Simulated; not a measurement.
# NiO, rocksalt type: relaxing cell and atoms, part 2 of 2

Wanted: the geometry at rest of NiO, rocksalt type (a known structure type filled with other elements, at an estimated volume), relaxing cell and atoms, and its electronic structure there.

DFT, PBE, with U_eff = 4.26 eV on Ni d, collinear spin, plane waves, PAW. Relaxing cell and atoms. The steps go on from the part before.

### Step 3. The log goes on

Output, continued:

```text
SCF iter   6: F=—  HF=-12810.097702 eV  |F-HF|=—  |Δ(HF+E_count)|=   4.24e-6  Δρ=1.92e-4 (↑1.64e-4 ↓1.92e-4)  dr2=2.27e-5  dr2_m=4.49e-6  M=0.000 μB ∫|m|=3.488 μB  β_m=0.46  ethr=4.85e-8  ⟨swp⟩=2.0  Hψ=17765  notcnv=0
SCF iter   7: F=—  HF=-12810.097701 eV  |F-HF|=—  |Δ(HF+E_count)|=   7.04e-7  Δρ=8.66e-5 (↑6.86e-5 ↓8.66e-5)  dr2=3.70e-6  dr2_m=1.05e-6  M=0.000 μB ∫|m|=3.487 μB  β_m=0.64  ethr=4.73e-8  ⟨swp⟩=1.5  Hψ=12542  notcnv=0
SCF iter   8: F=-12810.097701 eV  HF=-12810.097701 eV  |F-HF|=3.01e-7  |Δ(HF+E_count)|=   2.35e-7  Δρ=2.53e-5 (↑2.08e-5 ↓2.53e-5)  dr2=3.67e-7  dr2_m=8.56e-8  M=0.000 μB ∫|m|=3.487 μB  ethr=8.33e-10  ⟨swp⟩=7.1  Hψ=71775  notcnv=0
the starting moments were not kept: 1 of 2 ended reversed and 1 kept their direction, counting a site from 0.1 of the cell's largest site moment. The largest reversed, site 1 (counted from 0, in the order of the report's site_moments_mub), started with +2.0 μB and closes at -1.6e0 μB in its sphere. The net magnetisation is 3.9e-10 μB in size, at most 0.1 of the 4 μB that the starting moments add up to as vectors.
SCF 3 converged in 8 iterations: F = -12810.097701 eV  dr2 = 3.67e-7
relax step   2: F+E_penalty+E_count = -12810.09770102 eV  Δ(F+E_penalty+E_count) = -1.859e-1 eV  max|allowed force component| = 1.508e-1 eV/Å  Δτ_max = 0.0040 Å  P = +11.803 GPa  Ω = 35.814 Å³  energy of the carried Pulay correction = -8.332e-3 eV  (8 SCF iters, dr2 threshold 4.00e-7 eV, accepted)
[... from here on, the SCF cycles and remarks between the steps are left out ...]
relax step   3: F+E_penalty+E_count = -12810.15578159 eV  Δ(F+E_penalty+E_count) = -5.808e-2 eV  max|allowed force component| = 6.900e-3 eV/Å  Δτ_max = 0.0099 Å  P = -1.401 GPa  Ω = 38.010 Å³  energy of the carried Pulay correction = -1.850e-2 eV  (8 SCF iters, dr2 threshold 4.00e-7 eV, accepted)
relax step   4: F+E_penalty+E_count = -12810.15819829 eV  Δ(F+E_penalty+E_count) = -2.417e-3 eV  max|allowed force component| = 8.156e-4 eV/Å  Δτ_max = 0.0008 Å  P = +0.047 GPa  Ω = 37.737 Å³  energy of the carried Pulay correction = -1.727e-2 eV  (7 SCF iters, dr2 threshold 4.00e-7 eV, accepted)
relax step   5: F+E_penalty+E_count = -12810.15816164 eV  Δ(F+E_penalty+E_count) = +3.665e-5 eV  max|allowed force component| = 6.956e-4 eV/Å  Δτ_max = 0.0000 Å  P = +0.001 GPa  Ω = 37.746 Å³  energy of the carried Pulay correction = -1.731e-2 eV  (8 SCF iters, dr2 threshold 1.76e-8 eV, accepted)
relax step   6: F+E_penalty+E_count = -12810.18530327 eV  Δ(F+E_penalty+E_count) = -2.714e-2 eV  max|allowed force component| = 7.434e-4 eV/Å  Δτ_max = 0.0000 Å  P = +0.996 GPa  Ω = 37.746 Å³  stress off target by 1.00e0 GPa  SCF on the basis re-selected at this cell (its energy is not comparable with the rows above)  (12 SCF iters)
relax step   7: F+E_penalty+E_count = -12810.18506656 eV  Δ(F+E_penalty+E_count) = +2.367e-4 eV  max|allowed force component| = 6.912e-4 eV/Å  Δτ_max = 0.0001 Å  P = +0.055 GPa  Ω = 37.934 Å³  energy of the carried Pulay correction = -8.521e-4 eV  (5 SCF iters, dr2 threshold 4.00e-7 eV, accepted)
relax step   8: F+E_penalty+E_count = -12810.18502012 eV  Δ(F+E_penalty+E_count) = +4.645e-5 eV  max|allowed force component| = 8.721e-5 eV/Å  Δτ_max = 0.0001 Å  P = +0.002 GPa  Ω = 37.945 Å³  energy of the carried Pulay correction = -9.006e-4 eV  (5 SCF iters, dr2 threshold 8.87e-9 eV, accepted)
relax step   9: F+E_penalty+E_count = -12810.18578232 eV  Δ(F+E_penalty+E_count) = -7.622e-4 eV  max|allowed force component| = 7.442e-5 eV/Å  Δτ_max = 0.0000 Å  P = +0.012 GPa  Ω = 37.945 Å³  stress off target by 1.35e-2 GPa  SCF on the basis re-selected at this cell (its energy is not comparable with the rows above)  (8 SCF iters)
basis re-selected at this cell: Δ(F+E_penalty+E_count) = -7.622e-4 eV, ΔP = +0.011 GPa vs the last step (what re-selecting the basis moved, of the pressure what is left beyond the Pulay correction that the steps carried, after the strain that the cell walked since its last selection, with what the two solves' SCF thresholds leave and, on support functions, any second-order correction that the steps lacked; it is no measure of the basis error at this ecutwfc). This SCF's stress stands 1.35e-2 GPa from its target on what of the cell is left free (relax.cell.stress_tol is 5.00e-2 GPa) and its largest allowed force component is 7.44e-5 eV/Å (relax.f_tol is 3.00e-2 eV/Å): within both
WARN: the relaxation ended near the 24 symmetry operations of its rattled start. A stable structure does so, and so can a saddle point along a move or strain that wasn't checked. `relax.random_displacement` or `relax.escape_saddle: true` tries the moves, and a distorted `crystal.lattice` a strain
SCF converged after 8 iterations
Magnetization: 0.0000 μB (24.0000 up, 24.0000 down)
Absolute magnetization: 3.5140 μB (∫|ρ↑−ρ↓|, with the PAW one-centre terms)
Spin contamination: 1.8810 ħ² per cell (⟨S²⟩ above its minimum at these occupations)
Per-site moments (μB) at R_I (Å): [(1.6210994501539147, 0.8732131510559618), (-1.621100007587443, 0.8732149077723053), (1.7867616661562827e-6, 0.8732149077723053), (-1.9296262914481278e-6, 0.8732131510559618)]
Free energy (F): -12810.185782 eV
Harris-Foulkes:  -12810.185782 eV  (|F-HF|=5.09e-11)
Internal energy: -12810.185782 eV  (E = F + TS)
E sigma→0 (E₀):  -12810.185782 eV
Entropy (-TS):   -0.000000 eV (-0.000 meV/atom)
Fermi energy:    13.690456 eV
--- Per-component energies (eV) ---
  E_band       = -729.375424
  E_kinetic    = 899.007580
  E_local      = -8122.018699  (includes V_loc(G=0)·N_el)
  E_nonlocal   = 1382.010809
  E_hartree    = 3336.018142
  E_xc         = -311.371518
  E_vxc        = -399.307905  (∫ρ·V_xc dr)
  E_hubbard    = 1.355470  (on-site DFT+U / exact-exchange correction)
  E_vhub       = -32.738520  (the Hubbard potential's part of the band-sum identity)
  E_paw        = -3580.883526  (= ΣΔE_a)
  E_vpaw       = -1128.370924  (= ΣTr[D̂ρ^β])
  E_aug_tail   = 0.006104  (compensation charges beyond the density's cutoff)
  E_ewald      = -6414.310142
  E_smearing   = -0.000000  (= −TS)
  E_closure    = -0.000000  (closes the sum)
  Σ components = -12810.185782   (vs F -12810.185782, Δ=0.00e0)
--- Forces (eV/Å), atoms counted from 1 ---
  atom   1  Ni     0.00006429    -0.00002770     0.00003933
  atom   2  Ni    -0.00003144     0.00007435     0.00000345
  atom   3  O     -0.00001525    -0.00006329    -0.00003069
  atom   4  O     -0.00001753     0.00001636    -0.00001226
  max |Σ_I F_I| component: 2.73e-7 eV/Å
--- Stress (GPa, compression-positive) ---
        0.012463       0.000532       0.000517
        0.000532       0.012512       0.000520
        0.000517       0.000520       0.012471
  P = ⅓ Tr σ = 0.0125 GPa (0.125 kbar)
--- Band table (eV; the first three rows and the last of 344) ---
  k-point 0 ↑: bands = ["-91.2721", "-89.1578", "-51.6492", "-51.6394", "-51.6394", "-49.5875", "-49.5758", "-49.5758", "-5.9724", "-4.6320", "5.5253", "6.9564", "6.9564", "8.7649", "8.7649", "8.9521", "9.7230", "9.7230", "10.8075", "11.2619", "11.2619", "11.2789", "11.4966", "11.4967", "15.0850", "15.8899", "15.8899", "19.1604", "23.5314", "27.3888", "27.3888", "31.1976"]
[... 3 lines left out ...]
Occupation matrices written to <dir>
--- Relaxed structure (7 steps of the walk, 7 accepted, 2 SCFs on fresh bases) ---
  F+E_penalty+E_count = -12810.18578232 eV   max|allowed force component| = 7.442e-5 eV/Å   (the final SCF, on the basis selected at the relaxed cell)
  cell:  # Å, volume = 37.9450 Å³
    - [4.231213638005281, 2.1130404496308937, 2.1130412546077073]
    - [2.1130409662661154, 4.231212652262203, 2.1130412070803426]
    - [2.113041172987105, 2.1130406088245195, 4.231213642052861]
  atoms:
    - { symbol: Ni, position: [-0.0008641226560759629, 0.0008875376261930673, 0.0007977710150518717] }
    - { symbol: Ni, position: [0.49914116944380976, 0.5008807733494414, 0.500799413892455] }
    - { symbol: O, position: [0.24913679872081992, 0.25088772650497626, 0.2507984516235917] }
    - { symbol: O, position: [0.749140480380316, 0.7508819581029118, 0.7507997856440833] }
--- Löwdin populations: 4 sites ---
  site symbol       q [e]    m [muB]
     0     Ni     16.8497     1.6099
     1     Ni     16.8497    -1.6099
     2      O      7.0340     0.0000
     3      O      7.0340    -0.0000
  spilling = 0.004846 (of n_electrons = 48.000000)
--- Bader charges: 4 sites ---
  site symbol  charge [e]  shift [e]    m [muB]
     0     Ni      1.2166     0.0030     1.6395
     1     Ni      1.2166     0.0030    -1.6395
     2      O     -1.2166     0.0030     0.0000
     3      O     -1.2166     0.0030     0.0000
  estimated error of the sums over rays = 4.0e-4 e
```

It took 6.2 min on 2 threads of Arm Neoverse V1, shared host; peak memory 0.77 GiB.

Step by step:

| step | energy from step 1 (eV/cell) | largest force component (eV/Å) | pressure (GPa) | volume (Å³) |
| --- | --- | --- | --- | --- |
| 1 | 0.0000 | 0.2453 | 25.01 | 34.11 |
| 2 | -0.1859 | 0.1508 | 11.80 | 35.81 |
| 3 | -0.2440 | 0.0069 | -1.40 | 38.01 |
| 4 | -0.2464 | 0.0008 | 0.05 | 37.74 |
| 5 | -0.2464 | 0.0007 | 0.00 | 37.75 |
| 6 | -0.2735 | 0.0007 | 1.00 | 37.75 |
| 7 | -0.2733 | 0.0007 | 0.05 | 37.93 |
| 8 | -0.2732 | 0.0001 | 0.00 | 37.94 |
| 9 | -0.2740 | 0.0001 | 0.01 | 37.94 |

Step 1 is the start, which the program shook by about 0.01 Å to leave a possible saddle point. Steps 6, 9 repeat the geometry before on a plane-wave basis chosen anew for that cell, so the energy can jump there without any move; the table keeps such jumps.

| input's cell | before | after | change |
| --- | --- | --- | --- |
| a (Å) | 5.004 | 5.180 | +3.5 % |
| b (Å) | 5.004 | 5.180 | +3.5 % |
| c (Å) | 5.004 | 5.180 | +3.5 % |
| α (°) | 33.56 | 33.61 | +0.06° |
| β (°) | 33.56 | 33.61 | +0.06° |
| γ (°) | 33.56 | 33.61 | +0.06° |
| volume (Å³/atom) | 8.53 | 9.49 | +11.2 % |

### Step 4. States by energy

States per cell by energy window, from dos.tsv and pdos.tsv (tetrahedra; eV from the Fermi level):

| from | to | total | up | down | Ni d | O p |
| --- | --- | --- | --- | --- | --- | --- |
| -5.5 | -5.0 | 1.41 | 0.71 | 0.71 | 1.01 | 0.37 |
| -5.0 | -4.5 | 2.13 | 1.07 | 1.07 | 1.72 | 0.38 |
| -4.5 | -4.0 | 2.21 | 1.10 | 1.10 | 1.82 | 0.35 |
| -4.0 | -3.5 | 2.51 | 1.26 | 1.26 | 1.73 | 0.71 |
| -3.5 | -3.0 | 3.31 | 1.66 | 1.66 | 2.02 | 1.17 |
| -3.0 | -2.5 | 3.08 | 1.54 | 1.54 | 1.75 | 1.22 |
| -2.5 | -2.0 | 2.43 | 1.22 | 1.22 | 0.87 | 1.49 |
| -2.0 | -1.5 | 1.68 | 0.84 | 0.84 | 0.49 | 1.15 |
| -1.5 | -1.0 | 0.02 | 0.01 | 0.01 | 0.01 | 0.02 |
| -1.0 | -0.5 | 0.00 | 0.00 | 0.00 | 0.00 | 0.00 |
| -0.5 | 0.0 | 0.00 | 0.00 | 0.00 | 0.00 | 0.00 |
| 0.0 | 0.5 | 0.00 | 0.00 | 0.00 | 0.00 | 0.00 |
| 0.5 | 1.0 | 0.00 | 0.00 | 0.00 | 0.00 | 0.00 |
| 1.0 | 1.5 | 0.00 | 0.00 | 0.00 | 0.00 | 0.00 |
| 1.5 | 2.0 | 1.68 | 0.84 | 0.84 | 1.35 | 0.18 |
| 2.0 | 2.5 | 2.33 | 1.17 | 1.17 | 1.85 | 0.43 |
| 2.5 | 3.0 | 0.05 | 0.02 | 0.02 | 0.01 | 0.01 |
| 3.0 | 3.5 | 0.06 | 0.03 | 0.03 | 0.00 | 0.01 |
| 3.5 | 4.0 | 0.08 | 0.04 | 0.04 | 0.00 | 0.02 |

On the mesh the valence top lies at -1.38 eV and the conduction bottom at 1.39 eV on this scale.

### Step 5. Populations, charges, moments

By element, from the tables in the log (a charge is positive for electrons lost): Löwdin charges also hold the electrons that the projection spills.

| element | atoms | Bader charge (e) | Bader volume (Å³) | Löwdin charge (e) | Bader moment, size (μB) |
| --- | --- | --- | --- | --- | --- |
| Ni | 2 | +1.22 | 8.8 | +1.15 | 1.64 |
| O | 2 | -1.22 | 10.2 | -1.03 | 0.00 |

Löwdin charges rest on a small set of atomic orbitals that misses 0.5 % of the electrons, so they need not add up to the cell's charge and can differ from Bader's even in sign.

Occupation eigenvalues of the Hubbard shells:

| atom | shell | spin | eigenvalues |
| --- | --- | --- | --- |
| Ni1 | d | up | 0.99 0.99 1.00 1.00 1.00 |
| Ni1 | d | down | 0.17 0.17 1.00 1.00 1.00 |
| Ni2 | d | up | 0.17 0.17 1.00 1.00 1.00 |
| Ni2 | d | down | 0.99 0.99 1.00 1.00 1.00 |

The main site moments: Ni1 up, Ni2 down.

### Step 6. Real-space fields

Maps in the plane spanned by b and c at height 0.499 along a (axes of the input's cell), one cell: b runs left to right (16 points from zero), c bottom to top (16 points), 34° apart. Near the nuclei they are pseudo-fields.

Valence density. Values in e/Å³, 16 rows by 16 columns:
```
 0.19  0.16  0.20  0.33  0.53  0.60  0.44  0.24  0.15  0.15  0.24  0.53  1.08  1.35  0.87  0.39
 0.38  0.21  0.22  0.28  0.33  0.39  0.37  0.26  0.16  0.12  0.16  0.29  0.69  1.36  1.53  0.87
 0.73  0.34  0.28  0.43  0.52  0.40  0.32  0.24  0.16  0.11  0.12  0.17  0.33  0.75  1.36  1.35
 0.96  0.55  0.33  0.50  1.40  1.56  0.72  0.32  0.18  0.11  0.09  0.11  0.17  0.33  0.69  1.08
 0.71  0.61  0.39  0.39  1.47  5.26  4.96  1.60  0.39  0.16  0.10  0.09  0.11  0.17  0.29  0.53
 0.36  0.43  0.37  0.31  0.66  4.60 18.00 13.60  3.05  0.47  0.16  0.10  0.09  0.12  0.16  0.24
 0.19  0.24  0.25  0.24  0.31  1.44 12.50 43.90 25.20  3.91  0.47  0.16  0.11  0.11  0.12  0.15
 0.14  0.15  0.16  0.16  0.18  0.36  2.70 23.00 60.90 25.20  3.05  0.39  0.18  0.16  0.16  0.15
 0.19  0.15  0.13  0.11  0.11  0.15  0.43  3.45 23.00 43.90 13.70  1.60  0.32  0.24  0.26  0.24
 0.37  0.25  0.16  0.12  0.09  0.10  0.15  0.43  2.71 12.50 18.00  4.97  0.72  0.32  0.37  0.43
 0.73  0.55  0.31  0.17  0.12  0.09  0.10  0.15  0.36  1.44  4.61  5.27  1.57  0.40  0.38  0.60
 0.95  1.10  0.72  0.35  0.18  0.12  0.09  0.11  0.18  0.31  0.66  1.47  1.40  0.52  0.33  0.53
 0.71  1.33  1.40  0.79  0.35  0.17  0.12  0.11  0.16  0.24  0.31  0.39  0.51  0.43  0.28  0.33
 0.36  0.84  1.51  1.40  0.72  0.31  0.16  0.13  0.16  0.25  0.37  0.39  0.33  0.28  0.22  0.20
 0.19  0.37  0.84  1.33  1.10  0.55  0.25  0.15  0.15  0.24  0.43  0.61  0.55  0.34  0.21  0.16
 0.14  0.19  0.36  0.71  0.95  0.73  0.37  0.19  0.14  0.19  0.36  0.71  0.96  0.73  0.38  0.19
```

Spin density. Values in e/Å³, 16 rows by 16 columns:
```
 0.01  0.01  0.00  0.01  0.01  0.01  0.00 -0.01 -0.01 -0.01 -0.01 -0.01 -0.01 -0.01  0.00  0.01
 0.01  0.00  0.00 -0.01 -0.01  0.01  0.01  0.00 -0.01  0.00  0.00 -0.01 -0.01 -0.02 -0.02  0.00
 0.01  0.01 -0.01 -0.02 -0.06 -0.05 -0.01  0.01  0.00  0.00 -0.01 -0.01 -0.01 -0.01 -0.02 -0.01
 0.00  0.01 -0.01 -0.06 -0.08 -0.26 -0.16 -0.02  0.00  0.00  0.00 -0.01  0.00 -0.01 -0.01 -0.01
-0.01  0.01  0.01 -0.05 -0.25 -0.33 -0.89 -0.27 -0.01  0.00  0.00  0.00 -0.01 -0.01 -0.01 -0.01
-0.01  0.00  0.01  0.00 -0.14 -0.86 -1.62 -2.05 -0.18  0.00  0.00  0.00  0.00 -0.01  0.00 -0.01
-0.01 -0.01  0.00  0.01 -0.01 -0.24 -1.91 -4.77 -2.46 -0.01  0.00  0.00  0.00  0.00  0.00 -0.01
 0.00 -0.01 -0.01  0.00  0.00 -0.01 -0.15 -2.16 -6.79 -2.46 -0.18 -0.01  0.00  0.00 -0.01 -0.01
-0.01 -0.01  0.00  0.00  0.00  0.00  0.00  0.00 -2.16 -4.78 -2.05 -0.27 -0.02  0.01  0.00 -0.01
-0.01 -0.01  0.00 -0.01  0.00  0.00  0.00  0.00 -0.15 -1.91 -1.63 -0.89 -0.16 -0.01  0.01  0.00
-0.01 -0.01 -0.01 -0.01 -0.01  0.00  0.00  0.00 -0.01 -0.24 -0.87 -0.33 -0.26 -0.05  0.01  0.01
 0.00 -0.01 -0.01 -0.01  0.00 -0.01  0.00  0.00  0.00 -0.01 -0.14 -0.25 -0.08 -0.06 -0.01  0.01
 0.01 -0.01 -0.02 -0.01 -0.01 -0.01 -0.01  0.00  0.00  0.01  0.00 -0.05 -0.06 -0.02 -0.01  0.01
 0.01  0.00 -0.02 -0.02 -0.01 -0.01  0.00  0.00 -0.01  0.00  0.01  0.01 -0.01 -0.01  0.00  0.00
 0.01  0.01  0.00 -0.01 -0.01 -0.01 -0.01 -0.01 -0.01 -0.01  0.00  0.01  0.01  0.01  0.00  0.01
 0.00  0.01  0.01  0.01  0.00 -0.01 -0.01 -0.01  0.00 -0.01 -0.01 -0.01  0.00  0.01  0.01  0.01
```

Atoms within 0.2 Å of the plane, in fractions of b and c: Ni at (0.50, 0.50).

At the density minimum on some short contacts:

| contact | length (Å) | minimum at (fraction) | density (e/Å³) | ELF |
| --- | --- | --- | --- | --- |
| Ni1–O4 | 2.117 | 0.47 | 0.411 | 0.11 |

### Step 7. Summary of results

What follows sums up all 2 parts.

```
                            quantity                                                                      value
                               moves                                                                          6
                       energy gained                                                              61.5 meV/atom
                        largest move                                                                     0.00 Å
space group (0.01 Å), before / after                                                              Fm-3m / Fm-3m
                                cell  a = 5.180 Å, b = 5.180 Å, c = 5.180 Å, α = 33.61°, β = 33.61°, γ = 33.61°
                              volume                                                     9.49 Å³/atom (+11.2 %)
                 pressure at the end                                                                   0.01 GPa
                          gap (mesh)                                                          2.78 eV, indirect
                    least direct gap                                                                    3.17 eV
                       Bader charges                                                        Ni +1.22, O -1.22 e
                          net moment                                                           0.00 μB per cell
                      largest moment                                                1.64 μB on Ni (Bader basin)
```

**Reading.** The volume grew by 11.2 %, and the atoms end where they began within the cell; the energy fell by 61.5 meV per atom. It is gapped: 2.78 eV, with the least direct gap at 3.17 eV; within 0.7 eV of the edges the states project mainly on O p (69 %) and Ni d (29 %) below and Ni d (81 %) above. Ni loses most charge (+1.22 e on average) and O gains most (-1.22 e). Spin sits mostly on Ni (1.64 μB); the arrangement is compensated, with 0.00 μB net per cell.

Measured lattice constant a of NiO: 4.1801 Å (300 K; ceramic; “Structural, optical and electronic properties of Ni1−xCoxO in the complete composition range”, 2020, pmc:9058517). This calculation gives 4.234 Å (+1.3 %). 2 values of this kind are on record in papers (4.176 to 4.1801 Å); this one was drawn at random among those near their median, those with a stated uncertainty first. The calculation has no thermal expansion or zero-point motion, which count for tenths of a per cent.

Caveats: the program displaced the start to leave a saddle point; one start, so the state may not be the lowest; gaps of Fe, Co and Ni magnets can come out low on these datasets.
